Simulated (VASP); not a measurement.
**Al2O3: band structure with PBEsol**

Al2O3:

```
Al O
1.0
     2.39880    1.38495    4.46271
    -2.39880    1.38495    4.46271
     0.00000   -2.76990    4.46271
Al O
4 6
Direct
  0.69320 0.69320 0.69320
  0.30680 0.30680 0.30680
  0.50000 0.50000 0.50000
  0.00000 0.00000 0.00000
  0.10797 0.39604 0.72036
  0.27964 0.89203 0.60396
  0.60396 0.27964 0.89203
  0.39604 0.72036 0.10797
  0.72036 0.10797 0.39604
  0.89203 0.60396 0.27964
```

Measurements of this composition are mostly on another form, of space group No. 167.

| Item | Value |
| --- | --- |
| Program | VASP 6.6.1 |
| Task | band structure |
| Functional | PBEsol |
| Potentials or basis | VASP PAW PBE potentials, release 64 (Al, O) |
| Cutoff | 520 eV |
| k mesh | 5 × 5 × 5 |
| Occupations | fermi-dirac, width 0.05 eV |
| Spin | no spin polarisation |
| Further INCAR settings | ALGO = Normal; EDIFF = 1e-06 |

```
Band gap on the k mesh  : 5.97 eV, indirect (least direct gap 5.99 eV)
Band gap along the path : 5.97 eV, indirect (least direct gap 5.99 eV)
```

Levels at the corners of the path, in eV from the valence-band top:
| point | band 22 | band 23 | band 24 | band 25 | band 26 | band 27 |
| --- | --- | --- | --- | --- | --- | --- |
| Γ | -0.05 | -0.02 | -0.02 | 5.97 | 8.87 | 10.80 |
| L | -0.90 | -0.23 | -0.23 | 9.02 | 9.16 | 9.38 |
| L | -0.90 | -0.23 | -0.23 | 9.02 | 9.16 | 9.38 |
| B1 | -0.79 | -0.52 | -0.30 | 9.07 | 9.37 | 9.73 |
| B | -0.79 | -0.52 | -0.30 | 9.07 | 9.37 | 9.73 |
| Z | -0.82 | -0.07 | -0.07 | 8.20 | 8.24 | 10.47 |
| Z | -0.82 | -0.07 | -0.07 | 8.20 | 8.24 | 10.47 |
| Γ | -0.05 | -0.02 | -0.02 | 5.97 | 8.87 | 10.80 |
| Γ | -0.05 | -0.02 | -0.02 | 5.97 | 8.87 | 10.80 |
| X | -0.73 | -0.45 | -0.32 | 8.83 | 9.36 | 9.63 |
| Q | -0.73 | -0.45 | -0.32 | 8.83 | 9.36 | 9.63 |
| F | -0.78 | -0.45 | -0.40 | 9.22 | 9.24 | 9.86 |
| F | -0.78 | -0.45 | -0.40 | 9.22 | 9.24 | 9.86 |
| P1 | -0.75 | -0.62 | -0.33 | 9.38 | 9.40 | 9.77 |
| P1 | -0.75 | -0.62 | -0.33 | 9.38 | 9.40 | 9.77 |
| Z | -0.82 | -0.07 | -0.07 | 8.20 | 8.24 | 10.47 |
| L | -0.90 | -0.23 | -0.23 | 9.02 | 9.16 | 9.38 |
| P | -0.75 | -0.62 | -0.33 | 9.38 | 9.40 | 9.77 |

Run time: 2.9 min on 1 thread of Intel(R) Xeon(R) Platinum 8375C CPU @ 2.90GHz (Ice Lake), with other jobs on the host, peak memory 0.32 GiB.

Caveat: the log is that of the step along the path at fixed density, whose energy, stress, charges and moments have no meaning. As with any semilocal functional, this PBEsol gap is likely too small.
